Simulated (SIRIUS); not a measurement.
# Pa in SIRIUS: convergence with wave cutoff

Input of the first run (wave cutoff 457.7 eV); the others differ in this setting and in those tied to it:

sirius.json

```json
{
  "control": {
    "processing_unit": "cpu",
    "verbosity": 2,
    "num_bands_to_print": 24,
    "print_forces": true,
    "print_stress": true
  },
  "parameters": {
    "electronic_structure_method": "pseudopotential",
    "xc_functionals": ["XC_LDA_X", "XC_LDA_C_PW"],
    "gk_cutoff": 5.8,
    "pw_cutoff": 11.6,
    "ngridk": [5, 5, 5],
    "shiftk": [0, 0, 0],
    "smearing": "fermi_dirac",
    "smearing_width": 0.0018374661,
    "num_bands": 24,
    "num_mag_dims": 0,
    "num_dft_iter": 100,
    "energy_tol": 1e-08,
    "density_tol": 1e-06
  },
  "iterative_solver": {
    "type": "davidson",
    "min_tolerance": 1e-10
  },
  "mixer": {
    "type": "anderson",
    "beta": 0.7,
    "max_history": 8
  },
  "settings": {
    "tol_ne": 1e-10
  },
  "unit_cell": {
    "lattice_vectors": [
      [-0.61078199315, 0.61078199315, 0.503875692693],
      [0.61078199315, -0.61078199315, 0.503875692693],
      [0.61078199315, 0.61078199315, -0.503875692693]
    ],
    "lattice_vectors_scale": 6.0718678042,
    "atom_coordinate_units": "lattice",
    "atom_types": ["Pa"],
    "atom_files": {
      "Pa": "Pa.json"
    },
    "atoms": {
      "Pa": [
        [0.0, 0.0, 0.0]
      ]
    }
  }
}
```

Potentials or basis: in-house norm-conserving actinide files, LDA (scalar relativistic).

Run with:

```console
$ upf_to_json Pa.upf
$ OMP_NUM_THREADS=1 sirius.scf --input=sirius.json --output=out.json --task=0
```

Hardware: 1 thread of Arm Neoverse V1, on a shared host.

```tsv
wave cutoff	energy less the tightest run, at zero smearing (meV/atom)	pressure (GPa)	SCF cycles	CPU time (s)	peak memory (GiB)
457.7 eV	229512.68	-3287.12	18	11	0.26
659.1 eV	52482.32	-1061.62	20	19	0.28
897.1 eV	9364.18	-258.24	20	26	0.29
1171.7 eV	1260.75	-52.83	20	37	0.31
1482.9 eV	54.14	-7.79	19	54	0.37
1830.8 eV	0.32	-3.36	19	64	0.41
2421.2 eV	0.09	-3.35	19	100	0.55
3094 eV	0.00	-3.35	19	130	0.72
```

Against the tightest run, the energy stays within 1 meV/atom from 1830.8 eV on; the pressure stays within 0.1 GPa from 1830.8 eV on. The tightest run that finished is the yardstick and may itself not be fully converged.

Caveat, for the tightest run too: the k mesh is coarse (spacing up to 0.50 Å⁻¹), so the values aren't converged.
